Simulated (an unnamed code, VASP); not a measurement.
# MoS2 in two plane-wave programs, part 2 of 2

Aim: how closely do two programs agree when they are given the same cell, functional and k mesh? The cell is taken from a series of runs on this material, whose earlier steps may have relaxed, scaled, displaced or heated it; both programs get it as it stands.

VASP 6.6.1 and the unnamed code.

So far: The structure; VASP: single point, LDA.

## (3) the unnamed code: single point, LDA

Level of this step: the unnamed code beside VASP: Kohn-Sham DFT, plane waves, LDA (unnamed code).

The unnamed code runs on its default PAW (the set named soft_2) files.

The same cell, functional (in two slightly different forms), mesh and smearing now go to the unnamed code, which takes its cutoff from its data sets.

input.yaml

```yaml
crystal:
  lattice:
    - [3.1709999998, 0.0, 0.0]
    - [-1.5854999999, 2.7461665552, 0.0]
    - [0.0, 0.0, 30.2874916668]
  atoms:
    - { symbol: S, position: [0.6666666667, 0.3333333333, 0.735564124] }
    - { symbol: Mo, position: [0.0, 0.0, 0.68442356] }
    - { symbol: S, position: [0.3333333333, 0.6666666667, 0.63314779] }
    - { symbol: S, position: [0.0, 0.0, 0.5511813047] }
    - { symbol: Mo, position: [0.3333333333, 0.6666666667, 0.5] }
    - { symbol: S, position: [0.6666666667, 0.3333333333, 0.4488186953] }
    - { symbol: S, position: [0.3333333333, 0.6666666667, 0.36685221] }
    - { symbol: Mo, position: [0.6666666667, 0.3333333333, 0.31557644] }
    - { symbol: S, position: [0.0, 0.0, 0.264435876] }
kpoints:
  mp_grid: { grid: [12, 12, 1] }
scf:
  occupations: { method: fermi_dirac, width: 0.02 }
  n_extra_bands: 10
hamiltonian:
  xc: lda
  pseudopotentials: { kind: paw }
output:
  forces: true
  write_potential: true
  volumetric_format: []
  efg: { contact_densities: true }
  dos:
    projected: true
    de: 0.05
    e_range: [-30, 12]
    method: { smearing: { sigma: 0.12, scheme: gaussian } }
  eigenstates:
    kpoints:
      - [0.33333333, 0.33333333, 0.0]
      - [0.31666667, 0.31666667, 0.0]
      - [0.3, 0.3, 0.0]
      - [0.28333333, 0.28333333, 0.0]
      - [0.26666667, 0.26666667, 0.0]
      - [0.25, 0.25, 0.0]
      - [0.23333333, 0.23333333, 0.0]
      - [0.21666667, 0.21666667, 0.0]
      - [0.2, 0.2, 0.0]
      - [0.18333333, 0.18333333, 0.0]
      - [0.16666667, 0.16666667, 0.0]
      - [0.15, 0.15, 0.0]
      - [0.13333333, 0.13333333, 0.0]
      - [0.11666667, 0.11666667, 0.0]
      - [0.1, 0.1, 0.0]
      - [0.08333333, 0.08333333, 0.0]
      - [0.06666667, 0.06666667, 0.0]
      - [0.05, 0.05, 0.0]
      - [0.03333333, 0.03333333, 0.0]
      - [0.01666667, 0.01666667, 0.0]
      - [0.0, 0.0, 0.0]
      - [0.02777778, 0.0, 0.0]
      - [0.05555556, 0.0, 0.0]
      - [0.08333333, 0.0, 0.0]
      - [0.11111111, 0.0, 0.0]
      - [0.13888889, 0.0, 0.0]
      - [0.16666667, 0.0, 0.0]
      - [0.19444444, 0.0, 0.0]
      - [0.22222222, 0.0, 0.0]
      - [0.25, 0.0, 0.0]
      - [0.27777778, 0.0, 0.0]
      - [0.30555556, 0.0, 0.0]
      - [0.33333333, 0.0, 0.0]
      - [0.36111111, 0.0, 0.0]
      - [0.38888889, 0.0, 0.0]
      - [0.41666667, 0.0, 0.0]
      - [0.44444444, 0.0, 0.0]
      - [0.47222222, 0.0, 0.0]
      - [0.5, 0.0, 0.0]
      - [0.48333333, 0.03333333, 0.0]
      - [0.46666667, 0.06666667, 0.0]
      - [0.45, 0.1, 0.0]
      - [0.43333333, 0.13333333, 0.0]
      - [0.41666667, 0.16666667, 0.0]
      - [0.4, 0.2, 0.0]
      - [0.38333333, 0.23333333, 0.0]
      - [0.36666667, 0.26666667, 0.0]
      - [0.35, 0.3, 0.0]
    e_range: [-8.0, 6.0]
    unfold:
      supercell_matrix: [[1, 0, 0], [0, 1, 0], [0, 0, 1]]
      layers:
        axis: 3
        edges: [0.132368, 0.341214, 0.423221, 0.576779, 0.658785, 0.867631]
```

The run is started by

```sh
$ dft run input.yaml --threads 4 --pin off --max-ram 8192MiB --backend cpu --events-out ev --progress --plain --runs-dir out
```

Numbers of over 12 decimals in the logs are rounded to 6 here.

What it wrote:

```text
scf.n_extra_bands = 10 over 39 filled bands (N_el = 78.0): the run solves 49 bands
Mo: output.efg is read without spin–orbit coupling, which moves field gradients at and beside such atoms by some per cent and up to a factor of two; PAW files take it under magnetization.noncollinear and magnetization.spin_orbit
Engine: dft, aarch64-unknown-linux-gnu
Pseudopotentials: kind: paw
Pseudopotential: S, paw, valence charge 6, recommended cutoff 420 eV (normal), S.paw
Pseudopotential: Mo, paw, valence charge 14, recommended cutoff 420 eV (normal), Mo.paw
Functional definition: SPW92
  exchange = slater_x
  correlation = pw_c
Crystal: 9 atoms, lattice volume = 263.746 Å³
Basis set: ecut = 420 eV, 5141 PW (Γ)
Bands: 49, of which v1, the nominal top of the filled ones, is band 39 counted from 1 (38 counted from 0)
Symmetry: 12 space group operations
Space group: P-3m1 (ITA 164), of the structure as read, at distance tolerance 6.4e-5 Å
k-points: 19 of 144
Non-local potential: S, projectors of the file, l = 0: 2, l = 1: 2, l = 2: 2
Non-local potential: Mo, projectors of the file, l = 0: 3, l = 1: 2, l = 2: 2, l = 3: 1
PAW form: soft (Blöchl's): semilocal exchange-correlation on the pseudo side does not see the compensation charge
PAW frozen core: S, regenerated for the run's functional, and the local potential with it (the file was generated under x = pbe(κ = 0.804, μ = 0.219515), c = pbe(β = 0.066725))
PAW frozen core: Mo, regenerated for the run's functional, and the local potential with it (the file was generated under x = pbe(κ = 0.804, μ = 0.219515), c = pbe(β = 0.066725))
PAW one-centre angular grid: S, 110 points (default); XC on 64 Gauss nodes
PAW one-centre angular grid: Mo, 590 points (default); XC on 64 Gauss nodes
Initial density: superposition of atomic densities (neutral atoms: chi_scale 0, normalization atom), corrected by the library's trained network
Initial wavefunctions: pseudopotential atomic-orbital guess
Functional: x = slater, c = lda
SCF iter   1: F=—  HF=-19751.983412 eV  |F-HF|=—  |Δ(HF+E_count)|=         —  Δρ=5.50e-3  dr2=1.39e-1  ethr=1.77e-3  ⟨swp⟩=9.9  Hψ=4799  notcnv=0
preconditioner: auto → LDOS  [insulator: Δε(μ)=0.054 eV  Ē_g=7.676 eV  σ=0.020 eV  W_gap=0.52  n_scr=20 (ndim 8)  ℏωp=16.8 eV  f_vac=0.425  D(μ)=3.61/eV (n_scr^D=14)  ε∞_Penn≈5.8  β→1.0]
SCF iter   2: F=—  HF=-19751.975375 eV  |F-HF|=—  |Δ(HF+E_count)|=   8.04e-3  Δρ=1.82e-3  dr2=2.55e-2  ethr=1.78e-4  ⟨swp⟩=3.2  Hψ=1760  notcnv=0  defer=49
SCF iter   3: F=—  HF=-19751.972552 eV  |F-HF|=—  |Δ(HF+E_count)|=   2.82e-3  Δρ=5.81e-4  dr2=2.55e-3  ethr=3.26e-5  ⟨swp⟩=3.0  Hψ=1561  notcnv=0  defer=49
SCF iter   4: F=—  HF=-19751.972061 eV  |F-HF|=—  |Δ(HF+E_count)|=   4.91e-4  Δρ=1.24e-4  dr2=5.68e-5  ethr=3.27e-6  ⟨swp⟩=2.8  Hψ=1803  notcnv=0  defer=49
SCF iter   5: F=—  HF=-19751.972038 eV  |F-HF|=—  |Δ(HF+E_count)|=   2.30e-5  Δρ=2.20e-5  dr2=1.79e-6  ethr=7.28e-8  ⟨swp⟩=2.3  Hψ=1457  notcnv=0  defer=49
SCF iter   6: F=—  HF=-19751.972039 eV  |F-HF|=—  |Δ(HF+E_count)|=   7.92e-7  Δρ=7.02e-6  dr2=1.36e-7  ethr=2.29e-9  ⟨swp⟩=2.0  Hψ=1612  notcnv=0  defer=49
SCF iter   7: F=-19751.972039 eV  HF=-19751.972039 eV  |F-HF|=5.45e-9  |Δ(HF+E_count)|=   3.18e-8  Δρ=1.57e-6  dr2=1.06e-8  ethr=1.28e-10  ⟨swp⟩=17.6  Hψ=7931  notcnv=0
SCF 1 converged in 7 iterations: F = -19751.972039 eV  dr2 = 1.06e-8
  greatest PAW one-centre occupation: 0.999 electrons in one spin orbital (limit 2), on the Mo atom at site 4 (counted from 0), in its partial waves of l = 0
NSCF: frozen V_eff on 48 k-points
WARN: The output density's exchange-correlation potential varies sharply where the density is thin. Do not read a vacuum level from v_tot or v_xc, or from such a field of the output density. On a cell that repeats whose density bears no net charge and no dipole along the vacuum's axis use v_es (v_loc + v_h of the components); under efield.dipole_correction with no amplitude use v_es + v_field, which holds any externa [...]
SCF converged after 7 iterations
Free energy (F): -19751.972039 eV
Harris-Foulkes:  -19751.972039 eV  (|F-HF|=5.45e-9)
Internal energy: -19751.967439 eV  (E = F + TS)
E sigma→0 (E₀):  -19751.969739 eV
Entropy (-TS):   -0.004600 eV (-0.511 meV/atom)
Fermi energy:    4.506558 eV
--- Per-component energies (eV) ---
  E_band       = -979.188915
  E_kinetic    = 1975.024807
  E_local      = -72953.871273  (includes V_loc(G=0)·N_el)
  E_nonlocal   = 620.051701
  E_hartree    = 35535.646385
  E_xc         = -1128.482294
  E_vxc        = -1217.155445  (∫ρ·V_xc dr)
  E_paw        = -12680.585492  (= ΣΔE_a)
  E_vpaw       = -474.542635  (= ΣTr[D̂ρ^β])
  E_aug_tail   = 0.000086  (compensation charges beyond the density's cutoff)
  E_ewald      = 28877.911008
  E_core_change = 2.337634  (= ΣΔE_core)
  E_smearing   = -0.004600  (= −TS)
  E_closure    = 0.000000  (closes the sum)
  Σ components = -19751.972039   (vs F -19751.972039, Δ=0.00e0)
--- Forces (eV/Å), atoms counted from 1 ---
  atom   1  S     -0.00000000    -0.00000000     0.12482887
  atom   2  Mo     0.00000000    -0.00000000     0.11018135
  atom   3  S      0.00000000    -0.00000000     0.03130327
  atom   4  S     -0.00000000     0.00000000    -0.00678402
  atom   5  Mo     0.00000000     0.00000000     0.00000000
  atom   6  S      0.00000000    -0.00000000     0.00678402
  atom   7  S     -0.00000000     0.00000000    -0.03130327
  atom   8  Mo     0.00000000     0.00000000    -0.11018135
  atom   9  S     -0.00000000     0.00000000    -0.12482887
  max |Σ_I F_I| component: 2.78e-17 eV/Å
--- PAW observables at the nuclei: V_zz in 10²¹ V/m², potentials from the cell's mean, atoms counted from 1 ---
  atom   1  S  V_zz =    -6.373060   η = 0.0000   by run symmetry: allowed
            electrostatic potential = -1630.018685 V   contact ρ = 19608.034721 e/Å³
  atom   2  Mo V_zz =   -10.810976   η = 0.0000   by run symmetry: allowed
            electrostatic potential = -6344.521562 V   contact ρ = 592712.596577 e/Å³
  atom   3  S  V_zz =    -3.361474   η = 0.0000   by run symmetry: allowed
            electrostatic potential = -1629.928103 V   contact ρ = 19608.867446 e/Å³
  atom   4  S  V_zz =    -3.539664   η = 0.0000   by run symmetry: allowed
            electrostatic potential = -1629.958220 V   contact ρ = 19608.645506 e/Å³
  atom   5  Mo V_zz =   -10.557822   η = 0.0000   by run symmetry: allowed
            electrostatic potential = -6344.567254 V   contact ρ = 592712.020699 e/Å³
  atom   6  S  V_zz =    -3.539664   η = 0.0000   by run symmetry: allowed
            electrostatic potential = -1629.958220 V   contact ρ = 19608.645506 e/Å³
  atom   7  S  V_zz =    -3.361474   η = 0.0000   by run symmetry: allowed
            electrostatic potential = -1629.928103 V   contact ρ = 19608.867446 e/Å³
  atom   8  Mo V_zz =   -10.810976   η = 0.0000   by run symmetry: allowed
            electrostatic potential = -6344.521562 V   contact ρ = 592712.596577 e/Å³
  atom   9  S  V_zz =    -6.373060   η = 0.0000   by run symmetry: allowed
            electrostatic potential = -1630.018685 V   contact ρ = 19608.034721 e/Å³
--- Band table (eV; the first three rows and the last of 19) ---
  k-point 0: bands = [... 35 lower, 3.5856, 3.5856, 4.1243, 4.1243, 4.2752, 4.2752, 4.3739, 4.3946, ... 6 higher]
  k-point 1: bands = [... 35 lower, 3.2131, 3.4546, 3.9313, 3.9947, 4.5417, 4.5569, 4.6678, 4.7865, ... 6 higher]
  k-point 2: bands = [... 35 lower, 2.9624, 3.3535, 3.5449, 3.7094, 4.7588, 4.9704, 5.0950, 5.1127, ... 6 higher]
  k-point 18: bands = [... 35 lower, 1.5296, 4.6797, 4.6797, 5.0510, 5.1024, 5.2866, 5.2866, 5.3253, ... 6 higher]
```

Run time: 18 s. Hardware: 4 threads of Arm Neoverse V1, shared host; peak memory 0.81 GiB.

## (4) Differences

Known differences besides the potentials themselves: the cutoff is 420 eV in the unnamed code and 400 eV in VASP; VASP's log shows a relativistic correction to its local exchange, the unnamed code's none. Total energies have different zeros and are not compared.

Forces (eV/Å; atoms numbered as in POSCAR):

```tsv
atom	unnamed code x, y, z	VASP x, y, z
S1	0.000, 0.000, 0.125	0.000, 0.000, 0.131
S2	0.000, 0.000, 0.031	0.000, 0.000, 0.030
S3	0.000, 0.000, -0.007	0.000, 0.000, -0.006
S4	0.000, 0.000, 0.007	0.000, 0.000, 0.006
S5	0.000, 0.000, -0.031	0.000, 0.000, -0.030
S6	0.000, 0.000, -0.125	0.000, 0.000, -0.131
Mo7	0.000, 0.000, 0.110	0.000, 0.000, 0.113
Mo8	0.000, 0.000, 0.000	0.000, 0.000, 0.000
Mo9	0.000, 0.000, -0.110	0.000, 0.000, -0.113
```

The forces differ by 1.9 meV/Å r.m.s., which is 4.0 % of the r.m.s. force of 0.048 eV/Å (both taken over all components). Where the cell holds vacuum, a pressure given here is an average over it and none of the material.

## (5) Results

```json
{"r.m.s. force difference (single point, LDA)": "1.9 meV/Å"}
```

What this shows: The r.m.s. force difference is 1.9 meV/Å (single point, LDA), within the 12 meV/Å picked in this series as the mark of a large difference. How closely two codes agree says nothing of how well the functional describes the real material.

[Lines on the potential files, build, host, timing and source positions are cut from VASP's logs without a mark.]

[Logs are printed without paths, hosts, clocks, repeated set-up lines and the standing remarks that a program may print on its own settings, such as how far it seeks lower states.]

[Hosts, paths, dates, database ids (printed as entryN), source tags and the programs' standing remarks are cut or masked in the printed files.]

[VASP runs that did not converge can be left out without a line of their own.]
